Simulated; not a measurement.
Crystal: CuO (Tenorite).

```
Cu O
1.0
     2.34185   -1.71130    0.00000
     2.34185    1.71130    0.00000
    -0.85003    0.00000    5.05787
Cu O
2 2
Direct
  0.50000 0.00000 0.50000
  0.00000 0.50000 0.00000
  0.41840 0.58160 0.75000
  0.58160 0.41840 0.25000
```

| Item | Value |
| --- | --- |
| Program | unnamed code |
| Task | single point |
| Functional | PBE |
| Potentials or basis | built-in PAW |
| Cutoff | 420 eV (not typed: the program's choice for these potentials) |
| k mesh | 10 × 10 × 5 |
| Occupations | fermi-dirac, width 0.05 eV |
| Spin | no spin polarisation |

On this cell: pressure 5.7 GPa; largest force 0.263 eV/Å; band gap on the k mesh none (metal or under the smearing width).

The same run follows on a disturbed copy (atoms moved at random, drawn with an rms of 0.05 Å):

```
CELL_PARAMETERS angstrom
2.34185 -1.71130 0.00000
2.34185 1.71130 0.00000
-0.85003 0.00000 5.05787
ATOMIC_POSITIONS crystal
Cu 0.50631 0.99109 0.50005
Cu 0.99695 0.51187 0.00777
O 0.41258 0.58217 0.75430
O 0.57936 0.40935 0.25162
```

Question: What changes?

Answer: The energy (extrapolated to zero smearing) moves by +4.9 meV/atom; pressure 5.5 GPa; largest force 0.423 eV/Å; band gap on the k mesh none (metal or under the smearing width).

Forces on the atoms (eV/Å):
```
Cu  -0.043  0.141  0.396
Cu  -0.189  0.018 -0.342
O    0.093 -0.386 -0.106
O    0.139  0.226  0.052
```

Stress tensor (GPa, compression positive):
```
 5.44 -0.18 -1.51
-0.18  6.64 -0.47
-1.51 -0.47  4.38
```

Caveats: the run has no spin polarisation; semilocal functionals often make such compounds metallic where correlation or magnetic order opens a gap, which also shifts bond lengths.

Of two timed runs behind this (PBE single point; inputs of 4 atoms), the shorter took 6.7 s of wall time and the longer 17 s, on one thread of Intel Xeon at 2.3 GHz. Launch command: `dft run input.yaml --threads 1 --pin off --max-ram 3584MiB --backend cpu --events-out ev --progress --plain --runs-dir out`. The hosts were shared, so the times are rough. The program was a development build.
